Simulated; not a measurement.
**LuSb: the effect of functional**

LuSb:

```xyz
2
Lattice="0.0000 3.0393 3.0393 3.0393 0.0000 3.0393 3.0393 3.0393 0.0000" Properties=species:S:1:pos:R:3 pbc="T T T"
Lu    0.0000    0.0000    0.0000
Sb    3.0393    3.0393    3.0393
```

The cell is a database's computed one.

Alike in all runs:

```yaml
Program: an electronic-structure code
Task: band structure
Potentials_or_basis: all-electron LAPW, scalar-relativistic
Cutoff: 221 eV (chosen from the basis error)
Basis_error_allowed: 0.001 eV/atom
k_mesh: 8 × 8 × 8
Occupations: fermi-dirac, width 0.05 eV
Spin: no spin polarisation
```

```csv
functional,pressure (GPa)
PBEsol,-2.5
LDA,?
r2SCAN,-0.1
```

Task: What does the run with functional LDA give?

Result: Pressure -4.6 GPa.

Cost: 3 timed runs behind this (inputs of 2 atoms) took 20 to 26 s of wall time each, on one thread of Arm Neoverse V1. The hosts were shared, and the program was a development build.
